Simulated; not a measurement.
**Sr, fcc: geometry optimisation**

All numbers below come from DFT, LDA (PW92), plane waves (420 eV) with PAW, scalar-relativistic. The PAW files were generated under PBE, with cores re-solved for the functional.

k-point mesh 9×9×9, Fermi-Dirac smearing 0.1 eV, no spin polarisation. Cell and atoms relax.

Starting structure:

```cif
data_structure
_symmetry_space_group_name_H-M 'P 1'
_symmetry_Int_Tables_number 1
_cell_length_a 4.3025
_cell_length_b 4.3025
_cell_length_c 4.3025
_cell_angle_alpha 60.000
_cell_angle_beta 60.000
_cell_angle_gamma 60.000
_cell_volume 56.32
loop_
_atom_site_label
_atom_site_type_symbol
_atom_site_fract_x
_atom_site_fract_y
_atom_site_fract_z
_atom_site_occupancy
Sr1 Sr 0.00000 0.00000 0.00000 1
```

Problem. What cell does the relaxation end in?

Solution. Fm-3m with a = 5.806 Å; 48.92 Å³ per atom against 56.32 at the start (-13.1 %).

Problem. How much energy does the relaxation gain?

Solution. 39.9 meV per atom.

Path of the relaxation (the plane waves are chosen anew near the end, which can shift the energy a little):

```
step  E − E(final) (meV/atom)  V (Å³/atom)  P (GPa)  max force (eV/Å)
   0                    39.91       56.319    -1.54             0.000
   1                    19.76       53.931    -1.15             0.000
   2                     0.72       47.855     0.28             0.000
   3                    -0.07       48.924    -0.03             0.000
   4                     0.00       48.924    -0.03             0.000
```

Time and hardware: a run of the calculation behind this needed 1.1 s on 4 threads (processor not recorded). The program was a development build.
